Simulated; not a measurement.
# AlN: Fe on an Al site

The calculation used an electronic-structure code, DFT PBEsol, scalar-relativistic, plane waves, PAW. (420 eV cutoff, 2×2×2 k-mesh, shifted by half a step, Gaussian smearing of 0.01 eV, collinear spin)

Host crystal, relaxed:

```cif
data_structure
_symmetry_space_group_name_H-M 'P 1'
_symmetry_Int_Tables_number 1
_cell_length_a 3.1138
_cell_length_b 3.1138
_cell_length_c 4.9837
_cell_angle_alpha 90.000
_cell_angle_beta 90.000
_cell_angle_gamma 120.000
_cell_volume 41.85
loop_
_atom_site_label
_atom_site_type_symbol
_atom_site_fract_x
_atom_site_fract_y
_atom_site_fract_z
_atom_site_occupancy
Al1 Al 0.66667 0.33333 0.49902 1
Al2 Al 0.33333 0.66667 0.99902 1
N1 N 0.66667 0.33333 0.88098 1
N2 N 0.33333 0.66667 0.38098 1
```

Supercell of 36 atoms, rows in host cell vectors: 2 1 -1; -1 -2 -1; -1 1 -1. Atoms relax at the host's cell from a start displaced at random by 0.06 Å near the defect, so other minima may exist. The cell is small, so energies carry finite-size errors of tenths of an eV. The host's Kohn–Sham gap is 4.09 eV. Atoms are taken from and returned to the elements' standard states. Charged cells are corrected for image charges with the computed static dielectric tensor (mean 8.7) and aligned with the host's potential at far atoms (alignment terms reach 0.28 eV). No band-filling term is added, and the Fermi level counts from the host's valence band top.

Defect: Fe on an Al site at (0.667, 0.333, 0.499) of the host cell.

Q: What is the formation energy of the neutral defect?

A: 4.01 eV.

Q: Does the neutral defect carry a moment, and how do its surroundings relax?

A: It changes the cell's moment by 5.00 μB. The nearest neighbours before are 3 N at 1.89 Å, 1 N at 1.90 Å; after relaxation the atoms near the site are 3 N at 1.94 Å, 1 N at 1.96 Å; the largest move is 0.06 Å.

Q: Charges 0, -1 were computed. Which is stable where in the gap?

A: Among the charges computed the stable one is 0 at the valence band top, changing to -1 at 2.79 eV. In charge -1 the cell has partly filled bands: a level of the defect may be part filled, the carrier may sit in the host's bands, or levels may cross between the k points, so transitions that involve it are doubtful. Levels between neighbouring charges: (0/-1) 2.79 eV.

Cost: 3 runs of about 12 core-minutes in all, on Intel Xeon Processor @ 2.70GHz (shared hosts).